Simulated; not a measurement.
**Si: nudged elastic band, vacancy jump**

Method: DFT PBE, scalar-relativistic, plane waves, PAW. Settings: plane waves to 420 eV, k-mesh 4×4×4 (Γ-centred), Gaussian smearing 0.05 eV. No spin polarisation.

3 inner image(s), climbing off, force tolerance 0.05 eV/Å, at most 60 iterations, fixed cell.

It took 3.7 min on 4 threads of AMD EPYC 7R43 64-Core Processor (Zen 3) (shared host), peak memory 2.1 GiB.

Command:
```bash
dft run input.yaml --threads 4 --pin off --max-ram 9216MiB --backend cpu --events-out ev --progress --plain --runs-dir out
```

Input:
```yaml
crystal:
  lattice:
    - [0.0, 0.0, 7.7220519843]
    - [0.0, -6.6915283344, 3.8610259921]
    - [6.6915283344, 0.0, 3.8610259921]
  atoms:
    - { symbol: Si, position: [0.5, 0.8534177844, 0.1465822156] }
    - { symbol: Si, position: [0.2549592337, 0.3288317692, 0.6711682308] }
    - { symbol: Si, position: [0.7450407663, 0.3288317692, 0.6711682308] }
    - { symbol: Si, position: [0.3380515791, 0.6458554209, 0.3541445791] }
    - { symbol: Si, position: [0.6619484209, 0.6458554209, 0.3541445791] }
    - { symbol: Si, position: [0.5, 0.183159191, 0.816840809] }
    - { symbol: Si, position: [1.0, 0.1968468725, 0.8031531275] }
    - { symbol: Si, position: [0.9239923311, 0.3041528619, 0.3141718285] }
    - { symbol: Si, position: [0.4576829785, 0.3041528619, 0.3141718285] }
    - { symbol: Si, position: [0.1399260994, 0.8513865351, 0.8687612662] }
    - { symbol: Si, position: [0.6890107446, 0.8276014148, 0.7943770959] }
    - { symbol: Si, position: [0.5423170215, 0.6858281715, 0.6958471381] }
    - { symbol: Si, position: [0.0760076689, 0.6858281715, 0.6958471381] }
    - { symbol: Si, position: [0.8600739006, 0.1312387338, 0.1486134649] }
    - { symbol: Si, position: [0.3109892554, 0.2056229041, 0.1723985852] }
basis:
  ecutwfc: 420
kpoints:
  mp_grid: { grid: [4, 4, 4] }
hamiltonian:
  xc: pbe
scf:
  occupations: { method: gaussian, width: 0.05 }
output:
  forces: true
neb:
  images: 3
  f_tol: 0.05
  max_iterations: 60
  order_check: false
  final_atoms:
    - { symbol: Si, position: [0.4119484143, 0.8541445926, 0.1458554074] }
    - { symbol: Si, position: [0.25, 0.3168407804, 0.6831592196] }
    - { symbol: Si, position: [0.75, 0.3031531674, 0.6968468326] }
    - { symbol: Si, position: [0.25, 0.6465821682, 0.3534178318] }
    - { symbol: Si, position: [1.0880515857, 0.8541445926, 0.1458554074] }
    - { symbol: Si, position: [0.4950407969, 0.1711682336, 0.8288317664] }
    - { symbol: Si, position: [1.0049592031, 0.1711682336, 0.8288317664] }
    - { symbol: Si, position: [0.8899260997, 0.368761302, 0.3513864985] }
    - { symbol: Si, position: [0.4390107392, 0.2943770755, 0.3276014461] }
    - { symbol: Si, position: [0.2076829852, 0.8141718198, 0.8041528617] }
    - { symbol: Si, position: [0.6739923333, 0.8141718198, 0.8041528617] }
    - { symbol: Si, position: [0.6100739003, 0.6486135015, 0.631238698] }
    - { symbol: Si, position: [0.0609892608, 0.6723985539, 0.7056229245] }
    - { symbol: Si, position: [0.8260076667, 0.1958471383, 0.1858281802] }
    - { symbol: Si, position: [0.2923170148, 0.1958471383, 0.1858281802] }
  climbing: false
```

Output (its end):
```
...
    - [0.0, -6.6915283344, 3.8610259921]
    - [6.6915283344, 0.0, 3.8610259921]
  atoms:
    - { symbol: Si, position: [0.5117017287393812, 0.8183247487908498, 0.18167524692305514] }
    - { symbol: Si, position: [0.24460035256618817, 0.3155811349248561, 0.6844188793782463] }
    - { symbol: Si, position: [0.7550554532925071, 0.3308082617575766, 0.6691917337529658] }
    - { symbol: Si, position: [0.2382979674947746, 0.6816755708625624, 0.31832442901698954] }
    - { symbol: Si, position: [0.8749999731447272, 0.7500001807874171, 0.24999994404707437] }
    - { symbol: Si, position: [0.5053997178273285, 0.18441893109465932, 0.8155810857668675] }
    - { symbol: Si, position: [0.9949448104704471, 0.16919156101189953, 0.8308084136992672] }
    - { symbol: Si, position: [0.9337003315218425, 0.3312842949695696, 0.3105595974917061] }
    - { symbol: Si, position: [0.4234270355919306, 0.3229521606270926, 0.3252662497200782] }
    - { symbol: Si, position: [0.1744554121722216, 0.8105594062058621, 0.8312848799768989] }
    - { symbol: Si, position: [0.678354846732002, 0.825266312173029, 0.8229517841342469] }
    - { symbol: Si, position: [0.5755443197104979, 0.6894404113482885, 0.66871561991375] }
    - { symbol: Si, position: [0.0716454618570832, 0.6747337652058859, 0.6770478457473927] }
    - { symbol: Si, position: [0.8162996741584827, 0.16871504128717452, 0.18944058833379018] }
    - { symbol: Si, position: [0.32657291472058375, 0.17704821905327714, 0.17473370199767155] }
```

The calculation finished and met its thresholds.

Final band:

```
image s (Å)  ΔE (eV)
    0  0.000    0.000
    1  1.188    0.410
    2  2.376    1.168
    3  3.563    0.410
    4  4.751    0.000
```

Highest image over the start 1.168 eV, over the end 1.168 eV. The order of the saddle wasn't checked, and a path that keeps a symmetry can read too high. Without a climbing image the barrier can read too low.

By iteration:

| iteration | largest band force component (eV/Å) | highest image (eV) |
| --- | --- | --- |
| 1 | 0.904 | 2.229 |
| 2 | 0.810 | 1.552 |
| 3 | 0.479 | 1.266 |
| 4 | 0.128 | 1.188 |
| 5 | 0.131 | 1.170 |
| 6 | 0.022 | 1.168 |

Images of the last band (Å, true forces in eV/Å):

```xyz
15
Lattice="0.000 0.000 7.722 0.000 -6.692 3.861 6.692 0.000 3.861" Properties=species:S:1:pos:R:3:forces:R:3 pbc="T T T" image=0 dE_eV=0.0000
Si    0.981   -5.711    7.722    0.003    0.003    0.000
Si    4.491   -2.200    5.830    0.004    0.004   -0.004
Si    4.491   -2.200    9.614    0.004    0.004    0.004
Si    2.370   -4.322    6.471   -0.003   -0.003    0.001
Si    2.370   -4.322    8.973   -0.003   -0.003   -0.001
Si    5.466   -1.226    7.722   -0.004   -0.004    0.000
Si    5.374   -1.317   11.583   -0.003   -0.003    0.000
Si    2.102   -2.035    9.522    0.000    0.005   -0.001
Si    2.102   -2.035    5.922    0.000    0.005    0.001
Si    5.813   -5.697    7.722   -0.004    0.001    0.000
Si    5.316   -5.538   11.583   -0.003   -0.001    0.000
Si    4.656   -4.589    9.522    0.005    0.000   -0.001
Si    4.656   -4.589    5.922    0.005    0.000    0.001
Si    0.994   -0.878    7.722    0.001   -0.004    0.000
Si    1.154   -1.376    3.861   -0.001   -0.003    0.000
15
Lattice="0.000 0.000 7.722 0.000 -6.692 3.861 6.692 0.000 3.861" Properties=species:S:1:pos:R:3:forces:R:3 pbc="T T T" image=1 dE_eV=0.4104
Si    1.150   -5.542    7.762   -0.001   -0.001    0.009
Si    4.515   -2.176    5.805   -0.008   -0.008    0.009
Si    4.503   -2.189    9.687    0.003    0.003    0.000
Si    2.159   -4.532    5.881    0.000    0.000    0.024
Si    2.128   -4.564    9.682    0.026    0.026   -0.073
Si    5.456   -1.235    7.752    0.003    0.003   -0.007
Si    5.488   -1.204   11.601   -0.021   -0.021    0.011
Si    2.111   -2.149    9.652   -0.001   -0.004    0.020
Si    2.123   -2.130    5.850    0.002    0.003   -0.015
Si    5.590   -5.534    7.751    0.008   -0.012    0.002
Si    5.452   -5.529   11.610    0.001    0.001    0.006
Si    4.543   -4.581    9.652   -0.004   -0.001    0.020
Si    4.561   -4.569    5.850    0.003    0.002   -0.015
Si    1.158   -1.102    7.751   -0.012    0.008    0.002
Si    1.162   -1.240    3.888    0.001    0.001    0.006
15
Lattice="0.000 0.000 7.722 0.000 -6.692 3.861 6.692 0.000 3.861" Properties=species:S:1:pos:R:3:forces:R:3 pbc="T T T" image=2 dE_eV=1.1682
Si    1.216   -5.476    7.812    0.002    0.002    0.006
Si    4.580   -2.112    5.750   -0.006   -0.006    0.010
Si    4.478   -2.214    9.692   -0.001   -0.001   -0.010
Si    2.130   -4.561    5.701   -0.002   -0.002   -0.006
Si    1.673   -5.019   10.618    0.000    0.000    0.000
Si    5.457   -1.234    7.764    0.006    0.006   -0.010
Si    5.559   -1.132   11.544    0.001    0.001    0.010
Si    2.078   -2.217    9.688   -0.007   -0.004   -0.004
Si    2.177   -2.161    5.773    0.002    0.003    0.000
Si    5.563   -5.424    7.686    0.004    0.007    0.004
Si    5.507   -5.522   11.602   -0.003   -0.002    0.000
Si    4.475   -4.613    9.688   -0.004   -0.007   -0.004
Si    4.530   -4.515    5.773    0.003    0.002    0.000
Si    1.268   -1.129    7.686    0.007    0.004    0.004
Si    1.169   -1.185    3.880   -0.002   -0.003    0.000
15
Lattice="0.000 0.000 7.722 0.000 -6.692 3.861 6.692 0.000 3.861" Properties=species:S:1:pos:R:3:forces:R:3 pbc="T T T" image=3 dE_eV=0.4104
Si    1.187   -5.505    7.633    0.000    0.000   -0.024
Si    4.581   -2.110    5.761   -0.003   -0.003    0.007
Si    4.549   -2.142    9.635    0.021    0.021   -0.011
Si    2.196   -4.495    5.752    0.001    0.001   -0.009
Si    1.218   -5.473   11.553   -0.026   -0.026    0.073
Si    5.522   -1.170    7.708    0.008    0.008   -0.009
Si    5.535   -1.157   11.549   -0.003   -0.003    0.000
Si    2.188   -2.244    9.623    0.012   -0.008   -0.002
Si    2.184   -2.106    5.764   -0.001   -0.001   -0.006
Si    5.495   -5.457    7.723    0.004    0.001   -0.020
Si    5.476   -5.469   11.524   -0.003   -0.002    0.015
Si    4.447   -4.504    9.623   -0.008    0.012   -0.002
Si    4.585   -4.508    5.764   -0.001   -0.001   -0.006
Si    1.235   -1.197    7.723    0.001    0.004   -0.020
Si    1.223   -1.216    3.802   -0.002   -0.003    0.015
15
Lattice="0.000 0.000 7.722 0.000 -6.692 3.861 6.692 0.000 3.861" Properties=species:S:1:pos:R:3:forces:R:3 pbc="T T T" image=4 dE_eV=0.0000
Si    0.976   -5.716    7.042    0.003    0.003   -0.001
Si    4.571   -2.120    5.792    0.004    0.004    0.000
Si    4.663   -2.029    9.653    0.003    0.003    0.000
Si    2.365   -4.327    5.792   -0.003   -0.003    0.000
Si    0.976   -5.716   12.263    0.003    0.003    0.001
Si    5.546   -1.145    7.684   -0.004   -0.004    0.004
Si    5.546   -1.145   11.621   -0.004   -0.004   -0.004
Si    2.351   -2.468    9.653   -0.001    0.004    0.000
Si    2.192   -1.970    5.792    0.001    0.003    0.000
Si    5.381   -5.448    7.852   -0.005    0.000    0.001
Si    5.381   -5.448   11.453   -0.005    0.000   -0.001
Si    4.224   -4.340    9.653    0.004   -0.001    0.000
Si    4.722   -4.499    5.792    0.003    0.001    0.000
Si    1.243   -1.311    7.852    0.000   -0.005    0.001
Si    1.243   -1.311    3.731    0.000   -0.005   -0.001
```